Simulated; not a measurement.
Co₃Sn₂: a faulty run and its cure

Intended: Co₃Sn₂, PBEsol, plane waves and PAW. The input: Its settings were carried over from an input for a code that works in rydberg.

```yaml
crystal:
  lattice:
    - [4.2229921449, 0.0, 0.0]
    - [-2.1114960725, 3.6572184775, 0.0]
    - [0.0, 0.0, 5.066854]
  atoms:
    - { symbol: Co, position: [0.0, 0.0, 0.746357], spin: 1.25 }
    - { symbol: Co, position: [0.0, 0.0, 0.253643], spin: 1.25 }
    - { symbol: Co, position: [0.6666666667, 0.3333333333, 0.0], spin: 0.55 }
    - { symbol: Sn, position: [0.6666666667, 0.3333333333, 0.5] }
    - { symbol: Sn, position: [0.3333333333, 0.6666666667, 0.0] }
basis:
  ecutwfc: 25
kpoints:
  mp_grid: { grid: [12, 12, 8] }
hamiltonian:
  xc: pbesol
scf:
  occupations: { method: gaussian, width: 0.1 }
  max_iter: 77
output:
  forces: true
  stress: true
  eigenvalues: true
  populations: true
magnetization:
  spin_polarized: true
```

Command:

```bash
dft run input.yaml --threads 1 --pin off --max-ram 2560MiB --backend cpu --events-out ev --progress --plain --runs-dir out
```

From the log:

```text
Error: inconsistent input (basis.ecutwfc, kpoints): the smallest per-k basis holds n_pw = 16 plane waves (k-point 30, counted from 0 among those solved) but the deck needs at least 42 band(s) per channel, and no run solves more bands than the smallest per-k basis has plane waves; raise basis.ecutwfc until the smallest per-k basis, which caps the automatic band count, holds at least 42 plane waves
```

Problem. Why did this happen?

Solution. The fault is a cutoff meant in rydberg typed as eV. A bare number is read in eV; 1 Ry is 13.606 eV. The cure is a cutoff in eV, here the recommended one.

Fix (which also takes the iteration limit and starting moments of the reference run):

```diff
 crystal:
   atoms:
-    - { symbol: Co, position: [0.0, 0.0, 0.746357], spin: 1.25 }
-    - { symbol: Co, position: [0.0, 0.0, 0.253643], spin: 1.25 }
-    - { symbol: Co, position: [0.6666666667, 0.3333333333, 0.0], spin: 0.55 }
+    - { symbol: Co, position: [0.0, 0.0, 0.746357], spin: 1.28 }
+    - { symbol: Co, position: [0.0, 0.0, 0.253643], spin: 1.28 }
+    - { symbol: Co, position: [0.66666667, 0.33333333, 0.0], spin: 0.61 }
 basis:
-  ecutwfc: 25
+  ecutwfc: 420
 scf:
-  max_iter: 77
```

With the mended input the run converges and gives site moments (μB) Co +1.14 (×2), Co +0.50, a largest force of 0.002 eV/Å.

The mended run took 2.3 min on 1 thread of Intel(R) Xeon(R) Platinum 8259CL CPU @ 2.50GHz (Skylake/Cascade Lake) (shared host), peak memory 0.78 GiB.